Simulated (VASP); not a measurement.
Write the native input for VASP 6.6.1 that does the following.

```yaml
Task: relaxation of cell and atoms
Functional: PBE
Potentials_or_basis: VASP PAW PBE potentials, release 64 (Si, O)
Cutoff: 600 eV
k_mesh: 6 × 6 × 5
Occupations: gaussian, width 0.03 eV
Spin: no spin polarisation
Further_INCAR_settings: ALGO = Normal; EDIFF = 1e-06; IBRION = 2; EDIFFG = -0.01; NSW = 90; ISIF = 3
```

The structure of SiO2 lies in POSCAR:

```
SiO2
1.0
    4.9158000000      0.0000000000      0.0000000000
   -2.4579000000      4.2572076800      0.0000000000
    0.0000000000      0.0000000000      5.4091000000
Si O
3 6
Direct
    0.5303000000      0.0000000000      0.3333333300
    0.0000000000      0.5303000000      0.6666666700
    0.4697000000      0.4697000000      0.0000000000
    0.1462000000      0.4142000000      0.8810000000
    0.5858000000      0.7320000000      0.2143333300
    0.2680000000      0.8538000000      0.5476666700
    0.4142000000      0.1462000000      0.1190000000
    0.7320000000      0.5858000000      0.7856666700
    0.8538000000      0.2680000000      0.4523333300
```

The input as run:

INCAR

```
SYSTEM = SiO2
  PREC = Accurate
  ENCUT = 600
  EDIFF = 1E-6
  ISMEAR = 0
  SIGMA = 0.03
  LREAL = .FALSE.
  LASPH = .TRUE.
  NELM = 80
  ALGO = Normal
  ISIF = 3
  LWAVE = .FALSE.
  LCHARG = .FALSE.
  GGA = PE
  IBRION = 2
  NSW = 90
  EDIFFG = -0.01
  KPAR = 2
```

KPOINTS

```
Automatic mesh
0
G
  6 6 5
  0 0 0
```

Potentials or basis: VASP PAW PBE potentials, release 64 (Si, O).

The run is started by

```bash
$ cat potpaw_PBE.64/Si/POTCAR potpaw_PBE.64/O/POTCAR > POTCAR
$ mpirun -np 2 vasp_std > vasp.out
```

Results of the run:

```
Relaxed volume                         : 13.31 Å³/atom
Relaxed cell                           : a = 5.015 Å, b = 5.015 Å, c = 5.500 Å, α = 90.00°, β = 90.00°, γ = 120.00°
Space group after relaxing (to 0.05 Å) : P3_121 (No. 152)
Energy gained by relaxing              : 10.9 meV/atom
Ionic steps                            : 25
Pressure after relaxing                : 0.0 GPa
Largest force after relaxing           : 0.009 eV/Å
Band gap on the k mesh                 : 5.69 eV, indirect (least direct gap 6.02 eV)
```

Caveat: an odd mesh through Γ misses points on the zone boundary, where band edges often lie.

It took 6.7 min on 2 MPI ranks on Intel(R) Xeon(R) 6975P-C (Granite Rapids), with other jobs on the host, peak memory 0.3 GiB a rank.
